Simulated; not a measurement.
# CsTiS2 (R3m): reference runs

Reference runs on CsTiS2: the cell as given and a disturbed copy.

Program: an electronic-structure code. These are calculated values, not measurements. Logs are shortened: lines on timing, memory, paths and dates and some standing lists are left out, and cuts for length are marked.

### 1 The crystal as given

The structure is trigonal, space group R3m (No. 160). The conventional cell has a = 3.730 Å, b = 3.730 Å, c = 23.894 Å, α = 90.00°, β = 90.00°, γ = 120.00°. Cs (site symmetry 3m) has 6 S at 3.36 to 3.45 Å and 6 Cs at 3.73 Å as nearest neighbours. Around Ti (site symmetry 3m) lie 6 S at 2.54 Å. S (site symmetry 3m) is surrounded by 3 Ti at 2.54 Å. Around S (site symmetry 3m) lie 3 Ti at 2.54 Å.

The cell comes from a database or a generator and needn't be the stable form of this composition.

### 2 Single point, PBE

Contents of input.yaml:

```yaml
crystal:
  lattice:
    - [1.8650761316, 1.0768022066, 7.964775]
    - [-1.8650761316, 1.0768022066, 7.964775]
    - [0.0, -2.1536044133, 7.964775]
  atoms:
    - { symbol: Cs, position: [0.83316, 0.83316, 0.83316] }
    - { symbol: Ti, position: [0.00247867, 0.00247867, 0.00247867] }
    - { symbol: S, position: [0.39182367, 0.39182367, 0.39182367] }
    - { symbol: S, position: [0.61253733, 0.61253733, 0.61253733] }
hamiltonian:
  xc: pbe
  pseudopotentials: { kind: paw }
kpoints:
  mp_grid: { grid: [8, 8, 8] }
scf:
  occupations: { method: fermi_dirac, width: 0.05 }
output:
  forces: true
  stress: true
  eigenvalues: true
  write_density: true
  write_potential: true
  elf: true
  volumetric_format: npy
```

Potentials or basis: built-in PAW.

Run with:

```
dft run input.yaml --threads 2 --pin off --max-ram 5120MiB --backend cpu --events-out ev --progress --plain --runs-dir out
```

The log of the run:

```text
Warning: RAYON_NUM_THREADS=2 ignored (pool sized by the plan → 2); use --threads N
basis.fft_grid_basis auto: the FFT boxes are laid along the combinations [[1, -1, 0], [0, 1, 0], [0, -1, 1]] of the cell's own vectors, 3.730, 8.251 and 3.730 Å long. The dense box has 25×60×25 points. Along the cell's own vectors, as sized, it would have 60×60×60, 5.76 times as many. Of the 6 symmetry operations that the crystal satisfies within crystal.symmetry.tolerance (time reversal apart; of a slab, those that keep its plane) the dense box along the cell's own vectors carries 6, and the one as laid loses 4 of those. basis.fft_grid_basis: typed keeps the cell's own vectors: state it where this run's energies or levels are differenced outside the engine with another run's, or held beside a run that keeps those vectors. Those combinations have planes normal to reciprocal vector 3, as the cell's own vectors have. Each planar average written beside output.write_density, output.write_potential has a row for each plane of the box: 25. The volumetric files lie along those combinations, not along the cell's own vectors: a cube or XSF file states them, and fields.json those of NumPy files.
Engine: dft, aarch64-unknown-linux-gnu
Pseudopotentials: kind: paw
Pseudopotential: Cs, paw, valence charge 9, recommended cutoff 420 eV (normal), Cs.paw
Pseudopotential: Ti, paw, valence charge 12, recommended cutoff 420 eV (normal), Ti.paw
Pseudopotential: S, paw, valence charge 6, recommended cutoff 420 eV (normal), S.paw
Functional definition: PBE
  parameter kappa = 0.804
  parameter beta = 0.06672455060314922
  exchange = pbe_x(kappa = kappa, mu = beta*pi^2/3)
  correlation = pbe_c(beta = beta)
Crystal: 4 atoms, lattice volume = 95.975 Å³
Basis set: ecut = 420 eV, 1905 PW (Γ), FFT grids on a1−a2, a2, −a2+a3, exchange–correlation on 50×120×50 points (8 copies of the dense FFT grid, shifted against one another)
Bands: 21, of which v1, the nominal top of the filled ones, is band 17 counted from 1 (16 counted from 0)
Symmetry: 6 space group operations
Space group: R3m (ITA 160), of the structure as read, at distance tolerance 4.6e-5 Å
k-points: 65 of 512 (time reversal used)
Non-local potential: Cs, projectors of the file, l = 0: 3, l = 1: 2, l = 2: 2, l = 3: 2
Non-local potential: Ti, projectors of the file, l = 0: 3, l = 1: 2, l = 2: 3, l = 3: 1
Non-local potential: S, projectors of the file, l = 0: 2, l = 1: 2, l = 2: 2
PAW form: soft (Blöchl's): semilocal exchange-correlation on the pseudo side does not see the compensation charge
PAW one-centre angular grid: Cs, 194 points (default); XC on 64 Gauss nodes
PAW one-centre angular grid: Ti, 590 points (default); XC on 64 Gauss nodes
PAW one-centre angular grid: S, 110 points (default); XC on 64 Gauss nodes
Initial density: superposition of atomic densities (neutral atoms: chi_scale 0, normalization atom), corrected by the library's trained network
Initial wavefunctions: pseudopotential atomic-orbital guess
Functional: x = pbe(κ = 0.804, μ = 0.2195149727645171), c = pbe(β = 0.06672455060314922)
SCF iter   1: F=—  HF=-9979.533524 eV  |F-HF|=—  |Δ(HF+E_count)|=         —  Δρ=2.27e-3  dr2=1.03e-2  ethr=1.77e-3  ⟨swp⟩=6.4  Hψ=7307  notcnv=0
preconditioner: auto → Kerker (q_TF=auto, 2.284 Å⁻¹)  [metal: Δε(μ)=0.035 eV  Ē_g=7.970 eV  σ=0.050 eV  W_gap=0.17  n_scr=22 (ndim 8)  ℏωp=18.2 eV  f_vac=0.003  D(μ)=4.23/eV (n_scr^D=36)]
SCF iter   2: F=—  HF=-9979.532423 eV  |F-HF|=—  |Δ(HF+E_count)|=   1.10e-3  Δρ=1.27e-3  dr2=4.98e-3  ethr=3.11e-5  ⟨swp⟩=2.0  Hψ=2120  notcnv=0
SCF iter   3: F=—  HF=-9979.531891 eV  |F-HF|=—  |Δ(HF+E_count)|=   5.31e-4  Δρ=3.60e-4  dr2=4.07e-4  ethr=1.51e-5  ⟨swp⟩=2.4  Hψ=1945  notcnv=0
SCF iter   4: F=—  HF=-9979.531826 eV  |F-HF|=—  |Δ(HF+E_count)|=   6.60e-5  Δρ=1.51e-4  dr2=1.72e-4  ethr=1.23e-6  ⟨swp⟩=2.3  Hψ=1839  notcnv=0
SCF iter   5: F=—  HF=-9979.531788 eV  |F-HF|=—  |Δ(HF+E_count)|=   3.76e-5  Δρ=5.80e-5  dr2=1.04e-5  ethr=5.21e-7  ⟨swp⟩=2.1  Hψ=1863  notcnv=0
SCF iter   6: F=—  HF=-9979.531787 eV  |F-HF|=—  |Δ(HF+E_count)|=   9.26e-7  Δρ=2.30e-5  dr2=1.09e-6  ethr=3.14e-8  ⟨swp⟩=2.0  Hψ=2009  notcnv=0
SCF iter   7: F=-9979.531787 eV  HF=-9979.531787 eV  |F-HF|=6.67e-9  |Δ(HF+E_count)|=   2.03e-7  Δρ=6.89e-6  dr2=9.87e-8  ethr=3.03e-10  ⟨swp⟩=6.6  Hψ=9330  notcnv=0
SCF 1 converged in 7 iterations: F = -9979.531787 eV  dr2 = 9.87e-8
SCF converged after 7 iterations
Free energy (F): -9979.531787 eV
Harris-Foulkes:  -9979.531787 eV  (|F-HF|=6.67e-9)
Internal energy: -9979.497882 eV  (E = F + TS)
E sigma→0 (E₀):  -9979.514834 eV
Entropy (-TS):   -0.033905 eV (-8.476 meV/atom)
Fermi energy:    9.183396 eV
--- Per-component energies (eV) ---
  E_band       = -220.966121
  E_kinetic    = 628.604494
  E_local      = -1845.633585  (includes V_loc(G=0)·N_el)
  E_nonlocal   = 94.174335
  E_hartree    = 763.800005
  E_xc         = -467.834893
  E_vxc        = -425.807380  (∫ρ·V_xc dr)
  E_paw        = -7314.038488  (= ΣΔE_a)
  E_vpaw       = -199.910005  (= ΣTr[D̂ρ^β])
  E_aug_tail   = 0.000118  (compensation charges beyond the density's cutoff)
  E_ewald      = -1838.569867
  E_smearing   = -0.033905  (= −TS)
  E_closure    = 0.000000  (closes the sum)
  Σ components = -9979.531787   (vs F -9979.531787, Δ=0.00e0)
--- Forces (eV/Å), atoms counted from 1 ---
  atom   1  Cs     0.00000000     0.00000000    -0.02089455
  atom   2  Ti    -0.00000000    -0.00000000     0.02620834
  atom   3  S      0.00000000    -0.00000000     0.06200513
  atom   4  S      0.00000000     0.00000000    -0.06735113
  max |Σ_I F_I| component: 3.22e-5 eV/Å
--- Stress (GPa, compression-positive) ---
       -1.392252       0.000000      -0.000000
        0.000000      -1.392252      -0.000000
        0.000000      -0.000000       0.039615
  P = ⅓ Tr σ = -0.9150 GPa (-9.150 kbar)
--- Band table (eV; the first three rows and the last of 65) ---
  k-point 0: bands = ["-48.9014", "-25.1604", "-25.1604", "-25.0302", "-14.2287", "-4.7041", "-3.9286", "-0.5476", "0.1486", "0.1486", "4.0288", "5.5324", "5.5324", "7.4386", "7.6121", "7.6121", "9.1466", "9.1466", "9.4273", "10.6918", "11.4964"]
  k-point 1: bands = ["-48.9009", "-25.1677", "-25.1621", "-25.0288", "-14.1733", "-4.5935", "-3.8646", "-0.5549", "-0.2792", "0.0580", "4.2335", "5.3228", "5.5767", "6.7893", "7.3124", "7.3832", "9.1964", "9.4274", "9.7308", "11.0798", "11.1871"]
  k-point 2: bands = ["-48.8997", "-25.1853", "-25.1661", "-25.0256", "-14.0346", "-4.3072", "-3.7153", "-1.1419", "-0.5631", "-0.1493", "4.5965", "4.8719", "5.6495", "5.6827", "6.8221", "6.9816", "9.0675", "9.7540", "10.0323", "11.0094", "11.1169"]
  k-point 64: bands = ["-48.9014", "-25.1604", "-25.1604", "-25.0302", "-14.2284", "-4.8704", "-3.6152", "-0.8581", "0.1484", "0.1484", "4.7188", "5.5401", "5.5401", "6.5391", "7.6037", "7.6037", "9.1399", "9.1399", "9.7855", "10.4729", "11.3987"]
```

It took 7.6 s on 2 threads of Arm Neoverse V2, shared host; peak memory 0.42 GiB.

What came out:

```
Free energy            : -9979.5318 eV
Pressure               : -0.9 GPa
Largest force          : 0.067 eV/Å
Band gap on the k mesh : none (metal or under the smearing width)
```

Forces in eV/Å, atoms in the order of the input:
```
Cs   0.000  0.000 -0.021
Ti   0.000  0.000  0.026
S    0.000  0.000  0.062
S    0.000  0.000 -0.067
```

Spin-orbit coupling is left out, which matters for the levels of Cs.

### 3 Single point, PBE (atoms moved at random, drawn with an rms of 0.05 Å)

Contents of input.yaml:

```yaml
crystal:
  lattice:
    - [1.8650761316, 1.0768022066, 7.964775]
    - [-1.8650761316, 1.0768022066, 7.964775]
    - [0.0, -2.1536044133, 7.964775]
  atoms:
    - { symbol: Cs, position: [0.835295, 0.816976, 0.848751] }
    - { symbol: Ti, position: [0.014704, -0.021604, 0.017296] }
    - { symbol: S, position: [0.385538, 0.392296, 0.401323] }
    - { symbol: S, position: [0.5954, 0.628597, 0.611258] }
hamiltonian:
  xc: pbe
  pseudopotentials: { kind: paw }
kpoints:
  mp_grid: { grid: [8, 8, 8] }
scf:
  occupations: { method: fermi_dirac, width: 0.05 }
output:
  forces: true
  stress: true
  eigenvalues: true
```

Potentials or basis: built-in PAW.

Run with:

```
dft run input.yaml --threads 2 --pin off --max-ram 5120MiB --backend cpu --events-out ev --progress --plain --runs-dir out
```

The log of the run:

```text
Warning: RAYON_NUM_THREADS=2 ignored (pool sized by the plan → 2); use --threads N
basis.fft_grid_basis auto: the FFT boxes are laid along the combinations [[1, 0, -1], [0, 1, -1], [0, 0, 1]] of the cell's own vectors, 3.730, 3.730 and 8.251 Å long. The dense box has 25×25×60 points. Along the cell's own vectors, as sized, it would have 60×60×60, 5.76 times as many. basis.fft_grid_basis: typed keeps the cell's own vectors: state it where this run's energies or levels are differenced outside the engine with another run's, or held beside a run that keeps those vectors.
[... 10 set-up lines as earlier in the session ...]
Crystal: 4 atoms, lattice volume = 95.975 Å³
Basis set: ecut = 420 eV, 1905 PW (Γ), FFT grids on a1−a3, a2−a3, a3, exchange–correlation on 50×50×120 points (8 copies of the dense FFT grid, shifted against one another)
Bands: 21, of which v1, the nominal top of the filled ones, is band 17 counted from 1 (16 counted from 0)
Symmetry: 1 space group operations
Space group: P1 (ITA 1), of the structure as read, at distance tolerance 4.6e-5 Å
k-points: 260 of 512 (time reversal used)
[... 10 set-up lines as earlier in the session ...]
SCF iter   1: F=—  HF=-9979.502447 eV  |F-HF|=—  |Δ(HF+E_count)|=         —  Δρ=2.05e-3  dr2=6.55e-3  ethr=1.77e-3  ⟨swp⟩=6.5  Hψ=29500  notcnv=0
preconditioner: auto → Kerker (q_TF=auto, 2.284 Å⁻¹)  [metal: Δε(μ)=0.002 eV  Ē_g=7.924 eV  σ=0.050 eV  W_gap=0.01  n_scr=22 (ndim 8)  ℏωp=18.2 eV  f_vac=0.002  D(μ)=4.39/eV (n_scr^D=42)]
SCF iter   2: F=—  HF=-9979.501668 eV  |F-HF|=—  |Δ(HF+E_count)|=   7.79e-4  Δρ=1.17e-3  dr2=3.26e-3  ethr=1.99e-5  ⟨swp⟩=2.0  Hψ=8521  notcnv=0
SCF iter   3: F=—  HF=-9979.501388 eV  |F-HF|=—  |Δ(HF+E_count)|=   2.80e-4  Δρ=3.24e-4  dr2=2.75e-4  ethr=9.89e-6  ⟨swp⟩=2.7  Hψ=8277  notcnv=0
SCF iter   4: F=—  HF=-9979.501355 eV  |F-HF|=—  |Δ(HF+E_count)|=   3.31e-5  Δρ=1.39e-4  dr2=1.17e-4  ethr=8.32e-7  ⟨swp⟩=2.5  Hψ=8564  notcnv=0
SCF iter   5: F=—  HF=-9979.501333 eV  |F-HF|=—  |Δ(HF+E_count)|=   2.19e-5  Δρ=5.59e-5  dr2=1.45e-5  ethr=3.54e-7  ⟨swp⟩=2.5  Hψ=7529  notcnv=0
SCF iter   6: F=—  HF=-9979.501358 eV  |F-HF|=—  |Δ(HF+E_count)|=   2.54e-5  Δρ=3.36e-5  dr2=1.90e-6  ethr=4.40e-8  ⟨swp⟩=2.2  Hψ=7531  notcnv=0
SCF iter   7: F=—  HF=-9979.501359 eV  |F-HF|=—  |Δ(HF+E_count)|=   1.39e-7  Δρ=1.06e-5  dr2=2.23e-7  ethr=5.75e-9  ⟨swp⟩=2.6  Hψ=8627  notcnv=0
SCF iter   8: F=-9979.501359 eV  HF=-9979.501359 eV  |F-HF|=8.55e-10  |Δ(HF+E_count)|=   3.06e-8  Δρ=3.99e-6  dr2=1.70e-8  ethr=3.03e-10  ⟨swp⟩=5.0  Hψ=21382  notcnv=0
SCF 1 converged in 8 iterations: F = -9979.501359 eV  dr2 = 1.70e-8
SCF converged after 8 iterations
Free energy (F): -9979.501359 eV
Harris-Foulkes:  -9979.501359 eV  (|F-HF|=8.55e-10)
Internal energy: -9979.466451 eV  (E = F + TS)
E sigma→0 (E₀):  -9979.483905 eV
Entropy (-TS):   -0.034908 eV (-8.727 meV/atom)
Fermi energy:    9.157591 eV
--- Per-component energies (eV) ---
  E_band       = -221.052735
  E_kinetic    = 628.356189
  E_local      = -1826.697497  (includes V_loc(G=0)·N_el)
  E_nonlocal   = 94.258993
  E_hartree    = 754.312333
  E_xc         = -467.725646
  E_vxc        = -425.659114  (∫ρ·V_xc dr)
  E_paw        = -7314.053267  (= ΣΔE_a)
  E_vpaw       = -199.936990  (= ΣTr[D̂ρ^β])
  E_aug_tail   = 0.000120  (compensation charges beyond the density's cutoff)
  E_ewald      = -1847.917677
  E_smearing   = -0.034908  (= −TS)
  E_closure    = 0.000000  (closes the sum)
  Σ components = -9979.501359   (vs F -9979.501359, Δ=0.00e0)
--- Forces (eV/Å), atoms counted from 1 ---
  atom   1  Cs    -0.08784260     0.04016065    -0.01146440
  atom   2  Ti    -0.34680630     0.09101017    -0.13603862
  atom   3  S      0.15933201    -0.04082505    -0.09516874
  atom   4  S      0.27531247    -0.09034500     0.24268356
  max |Σ_I F_I| component: 1.18e-5 eV/Å
--- Stress (GPa, compression-positive) ---
       -1.512327       0.085909      -0.290136
        0.085909      -1.506455       0.106929
       -0.290136       0.106928      -0.292983
  P = ⅓ Tr σ = -1.1039 GPa (-11.039 kbar)
--- Band table (eV; the first three rows and the last of 260) ---
  k-point 0: bands = ["-48.9268", "-25.1862", "-25.1790", "-25.0602", "-14.1994", "-4.6824", "-3.9735", "-0.5150", "0.1755", "0.1789", "4.0216", "5.5822", "5.6020", "7.4044", "7.5065", "7.5729", "9.1871", "9.2160", "9.4070", "10.7011", "11.3451"]
  k-point 1: bands = ["-48.9264", "-25.1895", "-25.1846", "-25.0589", "-14.1439", "-4.5759", "-3.9047", "-0.5239", "-0.2510", "0.0853", "4.2315", "5.3832", "5.6346", "6.7232", "7.2870", "7.3396", "9.1267", "9.5211", "9.7086", "11.0607", "11.1432"]
  k-point 2: bands = ["-48.9252", "-25.2050", "-25.1905", "-25.0557", "-14.0046", "-4.3020", "-3.7417", "-1.1122", "-0.5387", "-0.1228", "4.6092", "4.9209", "5.5588", "5.7927", "6.8001", "6.9098", "9.0329", "9.7638", "10.0113", "10.9761", "11.0791"]
  k-point 259: bands = ["-48.9268", "-25.1862", "-25.1790", "-25.0602", "-14.1992", "-4.8604", "-3.6516", "-0.8241", "0.1755", "0.1787", "4.7268", "5.5850", "5.5951", "6.5199", "7.4783", "7.5816", "9.1919", "9.2046", "9.7390", "10.4663", "11.2805"]
```

It took 20 s on 2 threads of Arm Neoverse V2, shared host; peak memory 0.68 GiB.

What came out:

| Quantity | Value |
| --- | --- |
| Free energy | -9979.5014 eV |
| Pressure | -1.1 GPa |
| Largest force | 0.383 eV/Å |
| Band gap on the k mesh | none (metal or under the smearing width) |

Forces in eV/Å, atoms in the order of the input:
```
Cs  -0.088  0.040 -0.011
Ti  -0.347  0.091 -0.136
S    0.159 -0.041 -0.095
S    0.275 -0.090  0.243
```

Stress tensor (GPa, compression positive):
```
-1.51  0.09 -0.29
 0.09 -1.51  0.11
-0.29  0.11 -0.29
```

The run has no spin-orbit coupling, so splittings on Cs are missing.
